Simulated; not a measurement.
## YSi$_{2}$Os$_{2}$ (I4/mmm) under several functionals

Plane-wave DFT with scalar-relativistic PAW potentials. The same structure was relaxed (cell and atoms, symmetry kept) in separate runs at each level. No spin polarisation.

```tsv
level	cutoff (eV)	k mesh	V (Å³/atom)	a (Å)	c (Å)	B0 (GPa)
LDA	420	12×12×12	16.112	4.105	9.562	–
PBEsol	420	12×12×12	16.415	4.127	9.638	180
r2SCAN	500	12×12×12	16.685	4.165	9.616	173
PBE	420	12×12×12	16.874	4.171	9.701	–
```

Where does PBE+D3(BJ) (420 eV, k mesh 12×12×12) fall?

V (Å³/atom) 16.406, a (Å) 4.132, c (Å) 9.610. Its volume is between those of LDA and PBEsol. The usual order of volumes, LDA < PBEsol < PBE, holds here (16.112, 16.415, 16.874 Å³/atom). As a rule LDA overbinds; PBEsol, built on the gradient expansion of slowly varying densities, lies between LDA and PBE; PBE's stronger gradient term for exchange weakens bonds. Adding D3 to PBE changes the volume by -2.8 %; the term is attractive, so it pulls cells in. In metals the pairwise form ignores screening by the conduction electrons, so it can pull in too far. r2SCAN lies 1.1 % under PBE in volume. B0 goes from 179.5 to 173.3 GPa as the volume grows by 1.6 %; on one curve with B' = 4.9 the volume alone, B ∝ V^(−B'), would give 165.6 GPa, and the rest of the difference is the functional's own stiffness.

Spin–orbit coupling is left out, which can shift energies with elements as heavy as these.

Run times: 19 of the runs behind this (inputs of 5 atoms) took 81 s to 4 min of wall time each (median 2.3 min), on one thread of Arm Neoverse V1 or Arm Neoverse V2. Of these: PBEsol fixed-volume relaxation (7 runs), 81 s to 1.9 min each; LDA cell relaxation, 2 min; PBE+D3(BJ) cell relaxation, 2.3 min; r2SCAN cell relaxation, 4 min. This isn't a like-for-like benchmark. The hosts were shared with other jobs. The program was a development build.
